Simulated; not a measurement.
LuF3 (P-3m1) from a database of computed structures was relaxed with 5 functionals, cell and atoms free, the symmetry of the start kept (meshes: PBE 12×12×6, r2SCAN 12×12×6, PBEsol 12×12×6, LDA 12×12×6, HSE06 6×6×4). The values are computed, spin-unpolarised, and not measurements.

The PBEsol result:
```xyz
4
Lattice="3.8640 0.0000 0.0000 -1.9320 3.3463 0.0000 0.0000 0.0000 4.2606" Properties=species:S:1:pos:R:3 pbc="T T T"
Lu    0.0000    0.0000    2.1303
F     0.0000    2.2309    2.5872
F     1.9320    1.1154    1.6734
F     0.0000    0.0000    0.0000
```

Space group P-3m1 (No. 164), trigonal; a = 3.864 Å, c = 4.261 Å in the conventional setting, 13.77 Å³ an atom. Around Lu lie 8 F at 2.13–2.28 Å; around F lie 3 Lu at 2.28 Å and 3 F at 2.41 Å; around F lie 2 Lu at 2.13 Å.

Q: What lattice does HSE06 give?

A: a = 3.894 Å, c = 4.284 Å; the volume differs by +2.1 % from PBEsol's. Lu has 8 F at 2.14–2.29 Å; F has 3 Lu at 2.29 Å and 3 F at 2.42 Å; F has 2 Lu at 2.14 Å.

Q: How does the cell change with PBE?

A: a = 3.926 Å, c = 4.309 Å; the volume differs by +4.4 % from PBEsol's. Around Lu lie 8 F at 2.15–2.31 Å; around F lie 3 Lu at 2.31 Å and 3 F at 2.44 Å; around F lie 2 Lu at 2.15 Å.

Q: Held at the r2SCAN cell, what mean stress do LDA and PBE find, and does its sign point to their own minimum?

A: Yes. LDA -5.55 GPa, and its relaxed volume is -4.7 % from r2SCAN's; PBE +4.31 GPa, and its relaxed volume is +4.1 % from r2SCAN's. Compression counts positive, so a positive stress asks for a larger cell.

Wall time of the runs with 4 atoms in the input: PBE band structure, 7 s; LDA single point, 7.4 s; LDA relaxation, 28 s; PBEsol relaxation, 31 s; PBE relaxation, 37 s; r2SCAN relaxation, 42 s; HSE06 relaxation, 3.3 min. They ran on 2 threads of Arm Neoverse V2. Launch command: `dft run input.yaml --threads 2 --pin off --max-ram 2211MiB --backend cpu --events-out ev --progress --plain --runs-dir out`. Each time covers all that its run computed. The hosts were shared, and the program was a development build.
